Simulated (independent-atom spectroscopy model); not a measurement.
# Sc3OsC4: spectra and optical constants from atomic data

What would one expect for Sc3OsC4? Wanted: its photoelectron survey, its X-ray refractive index, its thin-foil X-ray spectrum and its core-loss edges.

The numbers are computed with independent-atom spectroscopy model (version 2): independent atoms, textbook formulas over atomic cross sections; no chemical shifts or fine structure; level and line energies, yields and scattering factors come from tables.

## Step 1: Composition and density

* formula: Sc3OsC4
* density: 6.729 g/cm³ (from a measured cell)
* molar mass: 373.14 g/mol
* atoms per volume: 86.9 per nm³

```
element  atoms (%)  mass (%)
     Sc       37.5      36.1
     Os       12.5      51.0
      C       50.0      12.9
```

## Step 2: XPS survey

Model: photoelectron survey: area = atoms x Dirac-Hartree-Slater cross section x dipole angular factor (unpolarised) x TPP-2M path with the stated gap; tabulated elemental binding energies, no chemical shifts, flat transmission; full shells over 14 eV, above 150 eV kinetic energy and 1 percent.

Settings:

```json
{
  "elements": ["Sc", "Os", "C"],
  "counts": [3, 1, 4],
  "density": 6.729,
  "photon_energy": 1486.7,
  "source_analyser_angle": 45,
  "valence_electrons": 33,
  "tpp_gap_parameter": 0.0
}
```

Units: density in g/cm³, photon_energy in eV, source_analyser_angle in degrees, tpp_gap_parameter in eV.

Result record (digits trimmed):

```text
{
  "status": "converged",
  "peak_element": ["C", "Sc", "Os", "Os", "Sc", "Os", "Os", "Os", "Os", "C", "Os", "Sc", "Sc", "Os", "Sc", "Os", "Os"],
  "peak_orbital": ["2s", "3p", "5p3/2", "4f7/2", "3s", "4f5/2", "5p1/2", "5s", "4d5/2", "1s", "4d3/2", "2p3/2", "2p1/2", "4p3/2", "2s", "4p1/2", "4s"],
  "peak_binding [eV]": [18.0, 28.3, 44.5, 50.7, 51.1, 53.4, 58.0, 84.0, 278.5, 284.2, 293.1, 398.7, 403.6, 470.7, 498.0, 549.1, 658.2],
  "peak_area [% of strongest]": [1.7052, 19.671, 8.9776, 72.079, 11.125, 56.616, 3.8873, 3.7931, 93.24, 31.338, 64.385, 100.0, 51.412, 41.711, 60.254, 15.223, 11.564]
}
```

With kinetic energies (work function left out):

| peak | binding (eV) | kinetic (eV) | area (%) |
| --- | --- | --- | --- |
| C 2s | 18.0 | 1468.7 | 1.71 |
| Sc 3p | 28.3 | 1458.4 | 19.7 |
| Os 5p3/2 | 44.5 | 1442.2 | 8.98 |
| Os 4f7/2 | 50.7 | 1436.0 | 72.1 |
| Sc 3s | 51.1 | 1435.6 | 11.1 |
| Os 4f5/2 | 53.4 | 1433.3 | 56.6 |
| Os 5p1/2 | 58.0 | 1428.7 | 3.89 |
| Os 5s | 84.0 | 1402.7 | 3.79 |
| Os 4d5/2 | 278.5 | 1208.2 | 93.2 |
| C 1s | 284.2 | 1202.5 | 31.3 |
| Os 4d3/2 | 293.1 | 1193.6 | 64.4 |
| Sc 2p3/2 | 398.7 | 1088.0 | 100 |
| Sc 2p1/2 | 403.6 | 1083.1 | 51.4 |
| Os 4p3/2 | 470.7 | 1016.0 | 41.7 |
| Sc 2s | 498.0 | 988.7 | 60.3 |
| Os 4p1/2 | 549.1 | 937.6 | 15.2 |
| Os 4s | 658.2 | 828.5 | 11.6 |

Spectrum (XPS), without widths or background.

```
    C 2s 18.00      1.71 #
   Sc 3p 28.30      19.7 ######
Os 5p3/2 44.50      8.98 ###
Os 4f7/2 50.70      72.1 #######################
   Sc 3s 51.10      11.1 ####
Os 4f5/2 53.40      56.6 ##################
Os 5p1/2 58.00      3.89 #
   Os 5s 84.00      3.79 #
Os 4d5/2 278.5      93.2 ##############################
    C 1s 284.2      31.3 ##########
Os 4d3/2 293.1      64.4 #####################
Sc 2p3/2 398.7       100 ################################
Sc 2p1/2 403.6      51.4 ################
Os 4p3/2 470.7      41.7 #############
   Sc 2s 498.0      60.3 ###################
Os 4p1/2 549.1      15.2 #####
   Os 4s 658.2      11.6 ####
```
(% of the strongest)

## Step 3: X-ray refractive index

Model: refractive index n = 1 - delta + i beta from Henke atomic scattering factors, independent atoms (rough under about 100 eV); 1/e length of the intensity, critical angle sqrt(2 delta) where beta is under 0.3 delta.

Settings:

```json
{
  "elements": ["Sc", "Os", "C"],
  "counts": [3, 1, 4],
  "density": 6.729,
  "photon_energy": [112.0, 239.0, 524.9, 905.0, 929.7, 1020.0, 1253.6, 1486.7, 1740.0]
}
```

Units: density in g/cm³, photon_energy in eV.

Result record (digits trimmed):

```text
{
  "status": "converged",
  "delta": [0.032622, 0.0071235, 0.0027082, 0.0012145, 0.0011573, 0.00097411, 0.00065243, 0.00045948, 0.00032393],
  "beta": [0.011005, 0.0036219, 0.0020257, 0.00041967, 0.00038497, 0.00028584, 0.00014542, 8.2435e-05, 4.8724e-05],
  "attenuation_length [um]": [0.080051, 0.11398, 0.09279, 0.25978, 0.27567, 0.3384, 0.54121, 0.80505, 1.1638],
  "critical_angle [deg]": ["-", "-", "-", "-", "-", 2.529, 2.0697, 1.7369, 1.4583],
  "electron_density [1/A^3]": 1.7703
}
```

The same by photon energy:

| energy (eV) | λ (nm) | δ | β | β/δ | 1/e length (μm) |
| --- | --- | --- | --- | --- | --- |
| 112.00 | 11.07 | 0.0326 | 0.0110 | 0.34 | 0.0801 |
| 239.00 | 5.188 | 0.00712 | 0.00362 | 0.51 | 0.114 |
| 524.90 | 2.362 | 0.00271 | 0.00203 | 0.75 | 0.0928 |
| 905.00 | 1.370 | 0.00121 | 4.20e-04 | 0.35 | 0.260 |
| 929.70 | 1.334 | 0.00116 | 3.85e-04 | 0.33 | 0.276 |
| 1020.0 | 1.216 | 9.74e-04 | 2.86e-04 | 0.29 | 0.338 |
| 1253.6 | 0.9890 | 6.52e-04 | 1.45e-04 | 0.22 | 0.541 |
| 1486.7 | 0.8340 | 4.59e-04 | 8.24e-05 | 0.18 | 0.805 |
| 1740.0 | 0.7126 | 3.24e-04 | 4.87e-05 | 0.15 | 1.16 |

## Step 4: Thin-foil X-ray spectrum

Model: thin-foil X-ray emission: photons = atoms x relativistic binary-encounter-Bethe cross section (averaged denominator) with Coster-Kronig feeding x tabulated yield and branching; no absorption or detector response; main K, L (from Ca) and M (from Gd) lines over 0.5 percent, close pairs merged.

Settings:

```json
{
  "elements": ["Sc", "Os", "C"],
  "counts": [3, 1, 4],
  "density": 6.729,
  "beam_energy": 60.0,
  "range_end": 20
}
```

Units: density in g/cm³, beam_energy in keV, range_end in keV.

Result record (digits trimmed):

```text
{
  "status": "converged",
  "line_element": ["C", "Sc", "Sc", "Sc", "Sc", "Sc", "Os", "Os", "Sc", "Sc", "Os", "Os", "Os", "Os", "Os", "Os", "Os", "Os"],
  "line_name": ["Ka1+2", "Ll", "Ln", "La1+2", "Lb1", "Lb3+4", "Ma1+2", "Mb", "Ka1+2", "Kb1+3", "Ll", "La1+2", "Lb4", "Lb1", "Lb3", "Lb2+15", "Lg1", "Lg2+3"],
  "line_energy [keV]": [0.2774, 0.3484, 0.3529, 0.3956, 0.4001, 0.4681, 1.9089, 1.977, 4.0891, 4.4605, 7.8224, 8.9036, 10.176, 10.354, 10.511, 10.596, 12.096, 12.466],
  "line_intensity [% of strongest]": [62.105, 11.602, 5.6592, 12.677, 6.4235, 3.466, 57.515, 17.46, 100.0, 12.831, 1.254, 26.076, 1.4624, 10.105, 1.7703, 4.7133, 1.9266, 0.83222]
}
```

Spectrum (EDX), without widths or background.

```
 C Kα1+2 0.2774      62.1 ####################
   Sc Lℓ 0.3484      11.6 ####
   Sc Lη 0.3529      5.66 ##
Sc Lα1+2 0.3956      12.7 ####
  Sc Lβ1 0.4001      6.42 ##
Sc Lβ3+4 0.4681      3.47 #
 Os Mα1+2 1.909      57.5 ##################
    Os Mβ 1.977      17.5 ######
 Sc Kα1+2 4.089       100 ################################
 Sc Kβ1+3 4.460      12.8 ####
    Os Lℓ 7.822      1.25 
 Os Lα1+2 8.904      26.1 ########
   Os Lβ4 10.18      1.46 
   Os Lβ1 10.35      10.1 ###
   Os Lβ3 10.51      1.77 #
Os Lβ2+15 10.60      4.71 ##
   Os Lγ1 12.10      1.93 #
 Os Lγ2+3 12.47     0.832
```
(% of the strongest)

## Step 5: Energy-loss signals

Model: core-loss signal of a thin specimen = atoms x partial cross section (first Born, Dirac-Hartree-Slater continuum), each subshell from its own tabulated edge; single scattering, no white lines; K, p, d and f edges from 35 to 3200 eV, the lower partner alone where a pair is split widely.

Settings:

```json
{
  "elements": ["Sc", "Os", "C"],
  "counts": [3, 1, 4],
  "density": 6.729,
  "beam_energy": 300,
  "collection_angle": 20,
  "window": 50
}
```

Units: density in g/cm³, beam_energy in keV, collection_angle in mrad, window in eV.

Result record (digits trimmed):

```text
{
  "status": "converged",
  "edge_element": ["Os", "Os", "Os", "C", "Sc", "Os", "Os", "Os"],
  "edge_name": ["O23", "N67", "N45", "K", "L23", "N3", "M5", "M3"],
  "edge_energy [eV]": [44.5, 50.7, 278.5, 284.2, 398.7, 470.7, 1960.0, 2457.0],
  "edge_cross_section [b]": [83065.0, 19468.0, 1935.9, 3280.2, 5453.0, 529.86, 92.989, 28.749],
  "edge_signal [% of strongest]": [100.0, 23.437, 2.3306, 15.796, 19.694, 0.63789, 0.11195, 0.03461]
}
```

Spectrum (EELS), without widths or background.

```
Os O23 44.50       100 ################################
Os N67 50.70      23.4 ###########################
Os N45 278.5      2.33 ##################
   C K 284.2      15.8 #########################
Sc L23 398.7      19.7 ##########################
 Os N3 470.7     0.638 #############
  Os M5 1960     0.112 #######
  Os M3 2457    0.0346 ###
```
(bars on a logarithmic scale, % of the strongest)

## Step 6: What came out

| quantity | value |
| --- | --- |
| strongest photoelectron peak | Sc 2p3/2, 398.7 eV |
| δ, β at 1740.0 eV | 3.24e-04, 4.87e-05 |
| 1/e length at 1740.0 eV | 1.16 μm |
| critical angle there | 1.46° |
| strongest thin-foil line | Sc Kα1+2, 4.089 keV |
| strongest loss edge | Os O23, 44.50 eV |

In words: In the survey the strongest is Sc 2p3/2 at 398.7 eV; Os gives 57 % of the summed signal with 12 % of the atoms. Os 4d5/2 follows closely at 93 %. Os 4f7/2 and Sc 3s lie only 0.40 eV apart and may overlap. The 1/e length at 1740.0 eV is 15 times that at 112.0 eV. The strongest feature of the thin-foil spectrum is Sc Kα1+2 at 4.089 keV. With 38 % of the atoms, Sc carries 45 % of the listed signal. C Kα1+2 and Sc Lα1+2 lie only 120 eV apart and may overlap, as may others. The strongest feature of the loss spectrum is Os O23 at 44.50 eV. With 12 % of the atoms, Os carries 78 % of the listed signal. Os N45 and C K lie only 5.7 eV apart and may overlap. Bonding is absent from the model, so shifts and fine structure near edges are missing.
